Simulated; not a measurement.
TiNi:

```xyz
2
Lattice="2.9881 0.0000 0.0000 0.0000 2.9881 0.0000 0.0000 0.0000 2.9881" Properties=species:S:1:pos:R:3 pbc="T T T"
Ni    0.0000    0.0000    0.0000
Ti    1.4940    1.4940    1.4940
```

The cell comes from a database or a generator and needn't be the stable form of this composition.

Base run:

```yaml
Program: an electronic-structure code
Functional: PBE
Potentials_or_basis: built-in PAW
Cutoff: "420 eV (not typed: the program's choice for these potentials)"
k_mesh: 8 × 8 × 8
Occupations: fermi-dirac, width 0.05 eV
Spin: collinear spin, ferromagnetic start
Starting_moments: "[2.0, 2.0] μB"
Fixed_moment: 4 μB
```

Its results: pressure 24.4 GPa; site moments Ni +1.38; Ti +1.64 μB.

**Question.** After a change of settings the same cell gave: pressure 4.8 GPa; site moments Ni +0.36; Ti +0.47 μB. Which change was it?
A. fixed moment from 4 μB to 1 μB; moments at the start from [2.0, 2.0] to [0.5, 0.5]
B. fixed moment from 4 μB to 2.5 μB; moments at the start from [2.0, 2.0] to [1.25, 1.25]
C. fixed moment from 4 μB to 3 μB; moments at the start from [2.0, 2.0] to [1.5, 1.5]
D. fixed moment from 4 μB to 1.5 μB; moments at the start from [2.0, 2.0] to [0.75, 0.75]

**Answer.** A.

Caveats: the total moment is fixed, so each spin has its own Fermi level; the thresholds are loose for stress.

Cost: 7 timed runs behind this (PBE single point; inputs of 2 atoms) needed 1.9 to 2.5 s of wall time each (median 2.2 s), on 2 threads of Intel Xeon Platinum 8488C (Sapphire Rapids). Launch command: `dft run input.yaml --threads 2 --pin off --max-ram 5632MiB --backend cpu --events-out ev --progress --plain --runs-dir out`. The hosts were shared with other jobs. The program was a development build.
